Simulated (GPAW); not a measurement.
# Sc3InN: single point with PBE

Crystal: Sc3InN.

```
In Sc N
1.0
     4.44820    0.00000    0.00000
     0.00000    4.44820    0.00000
     0.00000    0.00000    4.44820
In Sc N
1 3 1
Cartesian
  0.0000 0.0000 0.0000
  2.2241 0.0000 2.2241
  0.0000 2.2241 2.2241
  2.2241 2.2241 0.0000
  2.2241 2.2241 2.2241
```

```yaml
Program: GPAW 26.7.0
Task: single point
Functional: PBE
Potentials_or_basis: GPAW PAW data sets (gpaw-data 1.2.1)
Cutoff: 800 eV
Basis: pw
k_mesh: 6 × 6 × 6
Occupations: fermi-dirac, width 0.05 eV
Spin: no spin polarisation
```

```
Pressure               : 1.1 GPa
Band gap on the k mesh : none (metal or under the smearing width)
```

Levels at points of the mesh, in eV from the Fermi level:
```
           k point  band 22  band 23  band 24  band 25  band 26  band 27  band 28  band 29
(0.00, 0.00, 0.00)    -3.11    -0.92    -0.92    -0.57    -0.57    -0.57     1.39     1.39
(0.50, 0.00, 0.00)    -3.40    -3.40    -1.10    -1.10    -0.25     0.23     1.20     1.63
(0.50, 0.50, 0.00)    -3.77    -2.28    -2.28    -1.19     0.91     0.91     1.00     1.00
(0.50, 0.50, 0.50)    -5.31    -1.51    -1.51    -1.51     0.63     0.63     0.63     1.19
```

Run time: 85 s on 1 thread of Arm Neoverse V2 (shared host), peak memory 0.28 GiB.
